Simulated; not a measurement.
input.yaml

```yaml
crystal:
  lattice:
    - [3.98858164, 0.0, 0.0]
    - [0.0, 3.98858164, 0.0]
    - [0.0, 0.0, 3.98858164]
  atoms:
    - { symbol: Ba, position: [0.0, 0.0, 0.0] }
    - { symbol: Li, position: [0.5, 0.5, 0.5] }
    - { symbol: F, position: [0.0, 0.5, 0.5] }
    - { symbol: F, position: [0.5, 0.5, 0.0] }
    - { symbol: F, position: [0.5, 0.0, 0.5] }
basis:
  ecutwfc: 420
kpoints:
  mp_grid: { grid: [6, 6, 6] }
hamiltonian:
  xc: pbe
scf:
  occupations: { method: gaussian, width: 0.02 }
output:
  forces: true
  stress: true
  eigenvalues: true
  write_density: true
  write_potential: true
  elf: true
  volumetric_format: npy
relax:
  adjacent_minimum: "off"
  f_tol: 0.005
  max_steps: 80
  cell: { stress_tol: 0.05 }
```

Run as
```bash
dft run input.yaml --threads 1 --pin off --max-ram 2560MiB --backend cpu --events-out ev --progress --plain --runs-dir out
```

The calculation used DFT PBE, scalar-relativistic, plane waves, PAW.

Part of what the program printed, abridged (iterations and final results):

```
SCF iter   1: F=—  HF=-8588.431467 eV  |F-HF|=—  |Δ(HF+E_count)|=         —  Δρ=1.03e-3  dr2=5.40e-4  ethr=1.77e-3  ⟨swp⟩=10.2  Hψ=2912  notcnv=0
SCF iter   2: F=—  HF=-8588.431754 eV  |F-HF|=—  |Δ(HF+E_count)|=   2.87e-4  Δρ=9.42e-4  dr2=3.24e-4  ethr=1.59e-6  ⟨swp⟩=2.1  Hψ=997  notcnv=0  defer=19
SCF iter   3: F=—  HF=-8588.431740 eV  |F-HF|=—  |Δ(HF+E_count)|=   1.37e-5  Δρ=3.52e-4  dr2=4.51e-5  ethr=9.54e-7  ⟨swp⟩=2.1  Hψ=604  notcnv=0  defer=19
SCF iter   4: F=—  HF=-8588.432588 eV  |F-HF|=—  |Δ(HF+E_count)|=   8.48e-4  Δρ=1.44e-4  dr2=9.10e-6  ethr=1.33e-7  ⟨swp⟩=2.0  Hψ=760  notcnv=0  defer=19
SCF iter   5: F=—  HF=-8588.432589 eV  |F-HF|=—  |Δ(HF+E_count)|=   1.34e-6  Δρ=3.69e-5  dr2=7.34e-7  ethr=2.68e-8  ⟨swp⟩=2.6  Hψ=767  notcnv=0  defer=19
SCF iter   6: F=-8588.432589 eV  HF=-8588.432589 eV  |F-HF|=7.18e-8  |Δ(HF+E_count)|=   5.50e-8  Δρ=1.20e-5  dr2=8.36e-8  ethr=2.94e-10  ⟨swp⟩=10.5  Hψ=3395  notcnv=0
SCF 1 converged in 6 iterations: F = -8588.432589 eV  dr2 = 8.36e-8
relax step   1: F+E_penalty+E_count = -8588.43258927 eV  Δ(F+E_penalty+E_count) = +0.000e0 eV  max|allowed force component| = 1.980e-29 eV/Å  Δτ_max = 0.0000 Å  P = +2.590 GPa  Ω = 63.453 Å³  (6 SCF iters, dr2 threshold 1.00e-7 eV, accepted)
Crystal: 5 atoms, lattice volume = 65.466 Å³
Basis set: ecut = 420 eV, 1309 PW (Γ), exchange–correlation on 54×54×54 points (8 copies of the dense FFT grid, shifted against one another)
Initial density: handed on by an earlier stage of this run
Initial wavefunctions: those handed on with the density
SCF iter   1: F=—  HF=-8588.441910 eV  |F-HF|=—  |Δ(HF+E_count)|=         —  Δρ=1.61e-3  dr2=2.32e-3  ethr=6.86e-6  ⟨swp⟩=1.8  Hψ=2953  notcnv=0
SCF iter   2: F=—  HF=-8588.441228 eV  |F-HF|=—  |Δ(HF+E_count)|=   6.82e-4  Δρ=1.07e-3  dr2=5.63e-4  ethr=6.84e-6  ⟨swp⟩=2.1  Hψ=696  notcnv=0
SCF iter   3: F=—  HF=-8588.441053 eV  |F-HF|=—  |Δ(HF+E_count)|=   1.75e-4  Δρ=3.78e-4  dr2=1.38e-4  ethr=1.66e-6  ⟨swp⟩=2.5  Hψ=789  notcnv=0
SCF iter   4: F=—  HF=-8588.441769 eV  |F-HF|=—  |Δ(HF+E_count)|=   7.16e-4  Δρ=1.09e-4  dr2=4.62e-6  ethr=4.06e-7  ⟨swp⟩=2.0  Hψ=758  notcnv=0
SCF iter   5: F=-8588.441771 eV  HF=-8588.441771 eV  |F-HF|=1.04e-8  |Δ(HF+E_count)|=   1.77e-6  Δρ=1.02e-5  dr2=8.53e-8  ethr=1.47e-9  ⟨swp⟩=8.7  Hψ=3606  notcnv=0
SCF 2 converged in 5 iterations: F = -8588.441771 eV  dr2 = 8.53e-8
relax step   2: F+E_penalty+E_count = -8588.44177111 eV  Δ(F+E_penalty+E_count) = -9.182e-3 eV  max|allowed force component| = 6.132e-29 eV/Å  Δτ_max = 0.0000 Å  P = +0.007 GPa  Ω = 65.466 Å³  energy of the carried Pulay correction = -6.769e-3 eV  (5 SCF iters, dr2 threshold 5.00e-7 eV, accepted)
Initial wavefunctions: pseudopotential atomic-orbital guess (no wavefunctions were taken with the density)
SCF iter   1: F=—  HF=-8588.449125 eV  |F-HF|=—  |Δ(HF+E_count)|=         —  Δρ=3.58e-4  dr2=1.18e-5  ethr=1.38e-6  ⟨swp⟩=2.3  Hψ=3767  notcnv=0
SCF iter   2: F=—  HF=-8588.449931 eV  |F-HF|=—  |Δ(HF+E_count)|=   8.05e-4  Δρ=1.55e-4  dr2=3.13e-6  ethr=3.47e-8  ⟨swp⟩=2.0  Hψ=780  notcnv=0
SCF iter   3: F=—  HF=-8588.449947 eV  |F-HF|=—  |Δ(HF+E_count)|=   1.61e-5  Δρ=6.71e-5  dr2=3.72e-7  ethr=9.22e-9  ⟨swp⟩=2.4  Hψ=595  notcnv=0
SCF iter   4: F=—  HF=-8588.449950 eV  |F-HF|=—  |Δ(HF+E_count)|=   3.05e-6  Δρ=1.67e-6  dr2=1.68e-9  ethr=1.10e-9  ⟨swp⟩=2.0  Hψ=620  notcnv=0
SCF iter   5: F=—  HF=-8588.449950 eV  |F-HF|=—  |Δ(HF+E_count)|=   2.84e-9  Δρ=5.12e-7  dr2=2.33e-10  ethr=4.94e-12  ⟨swp⟩=2.0  Hψ=766  notcnv=0
SCF iter   6: F=-8588.449950 eV  HF=-8588.449950 eV  |F-HF|=0.00e0  |Δ(HF+E_count)|=  8.19e-11  Δρ=1.10e-7  dr2=1.11e-11  ethr=1.00e-12  ⟨swp⟩=6.2  Hψ=2047  notcnv=0
SCF 3 converged in 6 iterations: F = -8588.449950 eV  dr2 = 1.11e-11
Crystal: 5 atoms, lattice volume = 65.681 Å³
SCF iter   1: F=—  HF=-8588.448688 eV  |F-HF|=—  |Δ(HF+E_count)|=         —  Δρ=1.71e-4  dr2=2.65e-5  ethr=6.79e-8  ⟨swp⟩=2.1  Hψ=2787  notcnv=0
SCF iter   2: F=—  HF=-8588.449427 eV  |F-HF|=—  |Δ(HF+E_count)|=   7.39e-4  Δρ=1.09e-4  dr2=6.08e-6  ethr=6.79e-8  ⟨swp⟩=2.0  Hψ=776  notcnv=0
SCF iter   3: F=—  HF=-8588.449425 eV  |F-HF|=—  |Δ(HF+E_count)|=   1.88e-6  Δρ=3.70e-5  dr2=1.39e-6  ethr=1.79e-8  ⟨swp⟩=2.3  Hψ=765  notcnv=0
SCF iter   4: F=-8588.449424 eV  HF=-8588.449424 eV  |F-HF|=5.10e-9  |Δ(HF+E_count)|=   3.07e-7  Δρ=1.08e-5  dr2=5.57e-8  ethr=5.26e-10  ⟨swp⟩=7.2  Hψ=3221  notcnv=0
SCF 4 converged in 4 iterations: F = -8588.449424 eV  dr2 = 5.57e-8
relax step   4: F+E_penalty+E_count = -8588.44942435 eV  Δ(F+E_penalty+E_count) = +5.254e-4 eV  max|allowed force component| = 1.732e-29 eV/Å  Δτ_max = 0.0000 Å  P = +0.032 GPa  Ω = 65.681 Å³  energy of the carried Pulay correction = -7.257e-4 eV  (4 SCF iters, dr2 threshold 1.79e-7 eV, accepted)
SCF iter   1: F=—  HF=-8588.449736 eV  |F-HF|=—  |Δ(HF+E_count)|=         —  Δρ=5.28e-5  dr2=3.33e-7  ethr=1.18e-6  ⟨swp⟩=2.2  Hψ=3784  notcnv=0
SCF iter   2: F=—  HF=-8588.450484 eV  |F-HF|=—  |Δ(HF+E_count)|=   7.48e-4  Δρ=2.61e-5  dr2=7.57e-8  ethr=9.80e-10  ⟨swp⟩=2.5  Hψ=808  notcnv=0
SCF iter   3: F=—  HF=-8588.450484 eV  |F-HF|=—  |Δ(HF+E_count)|=   1.08e-7  Δρ=5.36e-6  dr2=4.71e-9  ethr=2.23e-10  ⟨swp⟩=2.0  Hψ=713  notcnv=0
SCF iter   4: F=—  HF=-8588.450484 eV  |F-HF|=—  |Δ(HF+E_count)|=   4.34e-9  Δρ=1.06e-6  dr2=5.05e-10  ethr=1.38e-11  ⟨swp⟩=2.9  Hψ=835  notcnv=0
SCF iter   5: F=-8588.450484 eV  HF=-8588.450484 eV  |F-HF|=1.82e-12  |Δ(HF+E_count)|=  5.95e-10  Δρ=1.74e-7  dr2=2.62e-11  ethr=1.00e-12  ⟨swp⟩=4.5  Hψ=2317  notcnv=0
SCF 5 converged in 5 iterations: F = -8588.450484 eV  dr2 = 2.62e-11
SCF converged after 5 iterations
Free energy (F): -8588.450484 eV
Harris-Foulkes:  -8588.450484 eV  (|F-HF|=1.82e-12)
Internal energy: -8588.450484 eV  (E = F + TS)
E sigma→0 (E₀):  -8588.450484 eV
Fermi energy:    7.882392 eV
--- Per-component energies (eV) ---
  E_band       = -159.961299
  E_kinetic    = 813.498073
  E_local      = -1949.872994  (includes V_loc(G=0)·N_el)
  E_nonlocal   = 243.701216
  E_hartree    = 720.072612
  E_xc         = -421.847402
  E_vxc        = -460.952044  (∫ρ·V_xc dr)
  E_paw        = -5848.232694  (= ΣΔE_a)
  E_vpaw       = -246.487024  (= ΣTr[D̂ρ^β])
  E_aug_tail   = 0.006354  (compensation charges beyond the density's cutoff)
  E_ewald      = -2145.775649
  E_smearing   =  0.000000  (= −TS)
--- Forces (eV/Å), atoms counted from 1 ---
  atom   1  Ba     0.00000000     0.00000000     0.00000000
  atom   2  Li     0.00000000     0.00000000     0.00000000
  atom   3  F      0.00000000     0.00000000     0.00000000
  atom   4  F      0.00000000     0.00000000     0.00000000
  atom   5  F      0.00000000     0.00000000     0.00000000
--- Stress (GPa, compression-positive) ---
        0.042158       0.000000       0.000000
        0.000000       0.042158       0.000000
        0.000000       0.000000       0.042158
  P = ⅓ Tr σ = 0.0422 GPa (0.422 kbar)
--- Band table (eV; the first three rows and the last of 20) ---
  k-point 0: bands = ["-36.2858", "-19.0378", "-15.0089", "-14.6446", "-14.6446", "-4.0313", "-4.0313", "-4.0313", "2.7592", "2.7592", "2.7592", "3.7725", "3.7725", "3.7725", "4.5470", "4.5470", "4.5470", "11.2177", "11.2177", "12.4739", "14.3250", "14.3250"]
  k-point 1: bands = ["-36.2855", "-19.0070", "-15.0263", "-14.6889", "-14.6420", "-4.0306", "-3.9913", "-3.9913", "2.7259", "2.7259", "2.8155", "3.6624", "3.7237", "3.7237", "4.3214", "4.4709", "4.4709", "11.5308", "11.6646", "13.0431", "14.4079", "14.5323"]
  k-point 2: bands = ["-36.2850", "-18.9431", "-15.0732", "-14.7672", "-14.6367", "-4.0295", "-3.9084", "-3.9084", "2.6035", "2.6035", "2.9879", "3.4572", "3.7279", "3.7279", "3.8590", "4.2800", "4.2800", "12.1965", "12.5466", "14.5957", "14.6789", "14.9298"]
  k-point 19: bands = ["-36.2826", "-18.7668", "-14.8665", "-14.8665", "-14.8665", "-4.5676", "-4.5676", "-4.5676", "2.0633", "3.5809", "3.5809", "3.5809", "4.3751", "4.3751", "4.4216", "4.4216", "4.4216", "12.5222", "12.5222", "12.5222", "16.2342", "16.2342"]
--- Relaxed structure (3 steps of the walk, 3 accepted, 2 SCFs on fresh bases) ---
  F+E_penalty+E_count = -8588.45048419 eV   max|allowed force component| = 7.852e-30 eV/Å   (the final SCF, on the basis selected at the relaxed cell)
  cell:  # Å, volume = 65.6807 Å³
    - [4.03471182, 0.0, 0.0]
    - [0.0, 4.03471182, 0.0]
    - [0.0, 0.0, 4.03471182]
  atoms:
    - { symbol: Ba, position: [0.0, 0.0, 0.0] }
    - { symbol: Li, position: [0.5, 0.5, 0.5] }
    - { symbol: F, position: [0.0, 0.5, 0.5] }
    - { symbol: F, position: [0.5, 0.5, 0.0] }
    - { symbol: F, position: [0.5, 0.0, 0.5] }
```

The relaxation met its thresholds.

It took 12 s on 1 thread of Arm Neoverse V1, on a shared host, peak memory 0.34 GiB.